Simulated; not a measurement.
# CaSe (Fm-3m): band structure in Python

The task is a band structure, for CaSe (Fm-3m).

The COD entry's cell or inner coordinates are ideal or old and differ from later refinements, so a difference from it is no clean test against experiment.

Computed with an electronic-structure code, driven from Python. Level of theory: DFT PBE, plane waves, PAW.

### 1 Starting point

The structure is cubic, space group Fm-3m (No. 225). The conventional cell has a = 5.912 Å, b = 5.912 Å, c = 5.912 Å, α = 90.00°, β = 90.00°, γ = 90.00°. Ca (site symmetry m-3m) has 6 Se at 2.96 Å as nearest neighbours. Around Se (site symmetry m-3m) lie 6 Ca at 2.96 Å.

No structure file is read: the coordinates are typed or built in the script.

### 2 Script

case_bands.py reads:

```python
import warnings

import dft as az
import matplotlib.pyplot as plt
import numpy as np

warnings.simplefilter("ignore", az.DeckWarning)

system = (
    az.Lattice.of([0.0, 2.956, 2.956], [2.956, 0.0, 2.956], [2.956, 2.956, 0.0])
    .atom("Ca", [0.0, 0.0, 0.0])
    .atom("Se", [0.5, 0.5, 0.5])
)

path = [
    ("K", (0.375, 0.375, 0.75)),
    ("G", (0.0, 0.0, 0.0)),
    ("L", (0.5, 0.5, 0.5)),
    ("W", (0.5, 0.25, 0.75)),
    ("X", (0.5, 0.0, 0.5)),
]
job = system.calculation()
job = job.functional("PBE")
job = job.pseudopotentials("paw")
job = job.basis(18 * az.Ha).kpoints(spacing=0.36)
job = job.occupations("Methfessel-Paxton", width=0.02)
job = job.band_structure([point for _, point in path], intervals=6)
job = job.scf(extra_bands=8)
def show(event):
    row = event["data"]
    if event["event"] == "scf_iter" and row.get("harris_foulkes_ev") is not None:
        print(f"  iteration {row['iter']:3d}  Harris-Foulkes {row['harris_foulkes_ev']:.5f} eV  residual {row['dr2_ev']:.2e}")


outcome = job.session().plan().execute(on_event=show)
report = outcome.report

for key in ("converged", "n_iterations", "n_electrons", "n_kpoints", "n_pw", "n_symmetry_ops", "free_energy_ev", "fermi_energy_ev"):
    print(f"{key:18s} {report[key]}")

bands = outcome.band_structure()
fermi = bands.fermi_energy_ev
reciprocal = 2 * np.pi * np.linalg.inv(outcome.lattice.cell_ang).T
steps = np.linalg.norm(np.diff(bands.kpoints_frac @ reciprocal, axis=0), axis=1)
distance = np.concatenate([[0], np.cumsum(steps)])
fig, ax = plt.subplots(figsize=(5, 4))
for channel, colour in zip(bands.channels, ("C0", "C3")):
    ax.plot(distance, channel.eigenvalues_ev - fermi, colour, lw=1)
ax.set_xticks(distance[::6], [label for label, _ in path])
ax.set(ylim=(-6, 6), ylabel="E - E_F (eV)", xlim=(0, distance[-1]))
ax.grid(axis="x")
fig.savefig("bands.png", dpi=100)
first = bands.channels[0].eigenvalues_ev - fermi
near = np.argsort(np.abs(first.mean(axis=0)))[:4]
for band in sorted(near):
    print(f"band {band + 1}: {first[:, band].min():.3f} to {first[:, band].max():.3f} eV")
```

### 3 What the engine is handed

The engine receives this input:

```yaml
crystal:
  lattice:
    - [0.0, 2.956, 2.956]
    - [2.956, 0.0, 2.956]
    - [2.956, 2.956, 0.0]
  atoms:
    - { symbol: Ca, position: [0.0, 0.0, 0.0] }
    - { symbol: Se, position: [0.5, 0.5, 0.5] }
basis:
  ecutwfc: 489.804952427784
kpoints:
  mp_grid:
    kspacing: 0.36
  band_path:
    path:
      - [0.375, 0.375, 0.75]
      - [0.0, 0.0, 0.0]
      - [0.5, 0.5, 0.5]
      - [0.5, 0.25, 0.75]
      - [0.5, 0.0, 0.5]
    npoints: 6
hamiltonian:
  xc: pbe
  pseudopotentials:
    kind: paw
scf:
  n_extra_bands: 8
  occupations:
    method: methfessel_paxton
    width: 0.02
```

### 4 The run

The run is started by

```console
$ python case_bands.py
```

Q: Predict the main results. Wanted: free energy; gap on the path; valence top / conduction bottom.

As calculated:

```
                       quantity                               value
                    free energy  -7289.9983 eV (-3644.9991 eV/atom)
                gap on the path                   2.03 eV, indirect
valence top / conduction bottom                         at Γ / at X
```

In words: Along this path the gap is 2.03 eV and indirect, from the valence top at Γ to the conduction bottom at X. Against the measured gap of CaSe, 3.85 eV (indirect; 2 K; a printed reference work, monograph, original work of 1988), the calculated 2.03 eV is off by -47.3 %. Semilocal functionals underestimate gaps, which is the main cause of such a shortfall; excitons and temperature, left out, lower measured gaps and so can't explain it. Reading the output:
- The zero of the levels is a convention of the potentials, so an absolute Fermi energy is no work function.
- Of the deposited cell: the entry's cell lengths or inner coordinates differ somewhat from later room-temperature determinations.
- In a crystal with a gap the Fermi level's place inside it depends on smearing and mesh.
- Levels are Kohn-Sham eigenvalues on this mesh, without spin-orbit coupling.

**Sources of the measured values.**

A printed reference work, monograph, original work of 1988 reports, for a bulk crystal of CaSe at 2 K: band gap 3.85 eV (indirect).

Time and hardware: of two timed runs behind this (inputs of 2 atoms), the shorter took 2.6 s of wall time and the longer 3.6 s, on one thread of Arm Neoverse V2. The hosts were shared, and the program was a development build.
